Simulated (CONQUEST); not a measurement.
# Zr under changes of volume

One of the cells (23.719 Å³/atom); the others are scaled copies at fixed shape and fractional positions:

```
Zr
1.0
     3.62000    0.00000    0.00000
     0.00000    3.62000    0.00000
     0.00000    0.00000    3.62000
Zr
2
Direct
  0.00000 0.00000 0.00000
  0.50000 0.50000 0.50000
```

This isn't the form of Zr at room conditions, which is hcp.

- Program: CONQUEST 1.3
- Functional: PBEsol
- Potentials or basis: PseudoDojo NC PBEsol, DZP, grid of 36 × 36 × 36 points
- k mesh: 7 × 7 × 7
- Occupations: fermi-dirac, width 0.05 eV
- Spin: no spin polarisation

```tsv
volume (Å³/atom)	energy over the lowest point (meV/atom)	pressure (GPa)
22.296	0.00	-1.1
22.770	5.43	-2.4
23.245	16.61	-4.7
23.719	?	?
24.193	52.79	-7.0
24.668	76.36	-8.8
25.142	104.72	-10.2
```

Problem. What does the run at 23.719 Å³/atom give?

Solution. Energy over the lowest point 33.09 meV/atom; pressure -6.3 GPa.

Worked out: A Birch-Murnaghan fit of order 3 (a polynomial in V^(-2/3)) to the other rows has its minimum at 22.07 Å³/atom, just outside them, with B0 = V·E''(V) = 95 GPa and B' = 3.3. It gives 32.33 meV/atom at 23.719 Å³/atom, against the run's 33.09, and -dE/dV = -6.1 GPa, against -6.3.

Energies are extrapolated to zero smearing.

Caveats: the basis of atomic orbitals isn't converged, which shifts pressures, moduli and gaps.

Cost: 7 timed runs behind this (PBEsol equation of state) needed 29 to 31 s of wall time each (median 30 s), on one thread of Intel Xeon 6975P-C (Granite Rapids). Launch command: `OMP_NUM_THREADS=1 Conquest`. The hosts were shared, so the times are rough.
